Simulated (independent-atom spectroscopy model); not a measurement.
Simulated without chemical shifts from Dirac-Slater cross sections, dipole angular factors and TPP-2M paths; analyser transmission is flat. The TPP-2M gap parameter is set to 0, which shortens the paths if the solid is an insulator. At this photon energy non-dipole terms are ignored and TPP-2M is extrapolated. Listed are full shells bound by more than 14 eV, with kinetic energy above 150 eV and area above 1 % of the strongest (a doublet is listed only if both partners pass the cuts on binding and kinetic energy, and then whole if its stronger partner passes 1 %); Auger lines and the 2s levels of N, O and F are left out, and shallow levels are bands in real solids. Conditions: photon energy 2984.3 eV, 45° between source and analyser; density 2.685 g/cm³.

Question: Which composition gives this spectrum?

```tsv
binding energy (eV)	relative intensity
30.5	2.2
63.5	7.4
99.2	3.2
99.8	1.6
149.7	9.1
532.0	54.4
1070.8	100.0
1839.0	77.0
```

In this model the signal per atom, relative to the largest, is 0.649 for the peak at 1070.8, 1.00 for the peak at 1839.0, 0.235 for the peak at 532.0.

A. Na₄SiO₄
B. Na₂SiO
C. Na₂Si₃O₅
D. Na₂SiO₃

Answer: D. Assignments: 30.5 Na 2p, 63.5 Na 2s, 99.2 Si 2p3/2, 99.8 Si 2p1/2, 149.7 Si 2s, 532.0 O 1s, 1070.8 Na 1s, 1839.0 Si 1s. Intensity over signal per atom gives Na 100.0/0.649 ≈ 150, Si 77.0/1.00 ≈ 77, O 54.4/0.235 ≈ 230, in the ratio 2 : 1 : 3.
